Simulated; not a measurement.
**S in place of F: one defect, several hosts**

Each run holds one such defect in a supercell of its host and relaxes the ions at the host's lattice; DFT with the program (plane waves and PAW, scalar-relativistic, PBE). A charged cell has a uniform background.

```
                                   host  source of the cell  atoms in the cell  neighbours in the host (Å)  after relaxing (Å)  change (%)  gap on the mesh (eV)  absolute moment (μB)
ZnF2 (P4_2/mnm, rutile, cell charge -1)                 COD                 36           3 Zn at 2.01–2.05           2.09–2.16        +5.2                   1.6      run without spin
                            ZnF2 (Pbcn)                  MP                 24           3 Zn at 1.99–2.08           2.19–2.25        +8.8                   0.7                   1.1
 NaF (Fm-3m, rock salt, cell charge -1)                 COD                 54                6 Na at 2.32                2.48        +6.7                   2.7      run without spin
 CaF2 (Fm-3m, fluorite, cell charge -1)                 COD                 24                4 Ca at 2.37                2.47        +4.4                   4.6      run without spin
 HgF2 (Fm-3m, fluorite, cell charge -1)                 COD                 24                4 Hg at 2.40                   ?           ?                     ?      run without spin
```

Question: Estimate the withheld values for HgF2 (Fm-3m, fluorite, cell charge -1).

Answer: after relaxing (Å): 2.42; change (%): +0.9; gap on the mesh (eV): 0.3. The neighbours move outwards in every host. The change is +8.8 % in ZnF2 (Pbcn) at one end and +0.9 % in HgF2 (Fm-3m, fluorite, cell charge -1) at the other. The cells differ in charge, which moves the neighbours as the host does. The rank correlation of the change with the host's own bond length is -0.70; the charge of the cells differs too.

A straight line through the other 4 rows, relaxed distance = 0.250 + 0.948 × host's bond length (rms miss 0.03 Å), gives 2.52 Å for host's bond length = 2.40, outside the range of the rows; the run gives 2.42 Å, 0.10 Å below it.

The perfect cells hold 24 to 54 atoms, so the defects feel their images. The calculated pressure of the neutral cells reaches 11 GPa. The atoms started on their sites, so minima off the site may be missed. Runs in which the defect rebuilt its surroundings (a neighbour moved by more than 0.75 Å, or the shell split) are left out, so the table shows the tamer cases.

Timing: 5 timed runs behind this (inputs of 24 to 54 atoms) took 33 s to 8.1 min of wall time each (median 3.2 min), on 1 to 4 threads of various AMD EPYC, Arm Neoverse and Intel Xeon processors. Launch command of the longest: `dft run input.yaml --threads 1 --pin off --max-ram 3072MiB --backend cpu --events-out ev --progress --plain --runs-dir out`. The machines were shared, so the times are rough. The program was a development build.
